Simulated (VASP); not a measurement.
Te2Pd (Merenskyite):

```xyz
3
Lattice="4.0365 0.0000 0.0000 -2.0183 3.4957 0.0000 0.0000 0.0000 5.1262" Properties=species:S:1:pos:R:3 pbc="T T T"
Te    0.0000    2.3305    1.2815
Te    2.0183    1.1652    3.8446
Pd    0.0000    0.0000    0.0000
```

```yaml
Program: VASP 6.6.1
Task: relaxation of cell and atoms
Functional: PBE
Potentials_or_basis: VASP PAW PBE potentials, release 64 (Te, Pd)
Cutoff: 600 eV
k_mesh: 12 × 12 × 7
Occupations: methfessel-paxton, width 0.1 eV
Spin: no spin polarisation
```

At the start: pressure 6.7 GPa; volume 24.11 Å³/atom.

Problem. Where does the relaxation end?

Solution. Over 11 steps the energy falls by 42.0 meV/atom and the volume is 25.23 Å³/atom (+4.6 %); space group P-3m1 (No. 164, to 0.05 Å).

The path:
```csv
step,energy change (eV),largest force (eV/Å),pressure (GPa),volume (Å³)
1,0.0000,0.9497,6.71,72.33
2,0.0207,0.3984,-5.77,83.43
3,-0.1146,0.1978,-0.38,77.27
4,-0.1146,0.2101,-0.27,77.17
5,-0.1146,0.2224,-0.16,77.07
6,-0.1190,0.1812,-0.06,76.79
7,-0.1248,0.0406,0.15,75.92
8,-0.1252,0.0226,-0.34,76.21
9,-0.1253,0.0040,-0.21,76.13
10,-0.1258,0.0032,-0.08,75.88
11,-0.1259,0.0029,0.02,75.68
```

Final structure:
```
Te Pd
1.0
     4.10064    0.00000    0.00000
    -2.05032    3.55125    0.00000
     0.00000    0.00000    5.19704
Te Pd
2 1
Direct
  0.33333 0.66667 0.26299
  0.66667 0.33333 0.73701
  0.00000 0.00000 0.00000
```

Time and hardware: the PBE cell relaxation behind this (3 atoms in its input) needed 6.3 min of wall time on one MPI rank of Intel Xeon 6975P-C (Granite Rapids). The command was `mpirun -np 1 vasp_std > vasp.out`. The host was shared with other jobs, which can slow a run.
